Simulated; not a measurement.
Simulated. Plane-wave DFT: an element X is put into a periodic supercell of the crystal below and the atoms relax. X is one of the candidates, and is told by the neutral defect's formation energy over the elements (uncorrected), its moments where the run had spin, and its relaxed neighbours, eight at most.

```
cell
1.0
     3.2184    0.0000    0.0000
    -1.6092    2.7872    0.0000
     0.0000    0.0000    5.2431
Ga N
2 2
Direct
  0.6667 0.3333 0.4991
  0.3333 0.6667 0.9991
  0.6667 0.3333 0.8759
  0.3333 0.6667 0.3759
```

host atoms in supercell: 36
functional: PBE
wave cutoff: 420 eV
k mesh: 2, 2, 2
k shift: 0.5, 0.5, 0.5 mesh steps
gaussian smearing: 0.02 eV
start displacement: 0 angstrom
electrons started on: no chosen atoms
candidate elements: Sc, Sr, Y, La, Gd, Lu
found formation energy: 0.577 eV
found largest move from host sites: 0.385 angstrom

| supercell vector | supercell times a (host cell vectors) | supercell times b (host cell vectors) | supercell times c (host cell vectors) |
| --- | --- | --- | --- |
| A | 2 | 1 | 1 |
| B | -1 | 1 | 1 |
| C | -1 | -2 | 1 |

```json
{"change element": "X", "change kind": "on Ga", "change place a (host cell vectors)": "-0.3333", "change place b (host cell vectors)": "-0.6667", "change place c (host cell vectors)": "1.4991"}
```

```tsv
found neighbour element	found neighbour distance (angstrom)
N	2.284
N	2.284
N	2.284
N	2.314
```

Problem. Which element is X?

Solution. La.

Caveats: the atoms kept the symmetry of the start, so a distorted state could lie lower; the supercell is small.

Run times: 4 timed runs behind this (inputs of 4 to 36 atoms) took 1.5 to 35 s of wall time each, on 8 threads of Arm Neoverse V1. Of these: PBE single point (36 atoms), 3.7 s; PBE cell relaxation (4 atoms), 5.6 s; PBE relaxation (36 atoms), 35 s. The times give a sense of scale, and aren't a controlled comparison. The machines were shared, and the program was a development build.
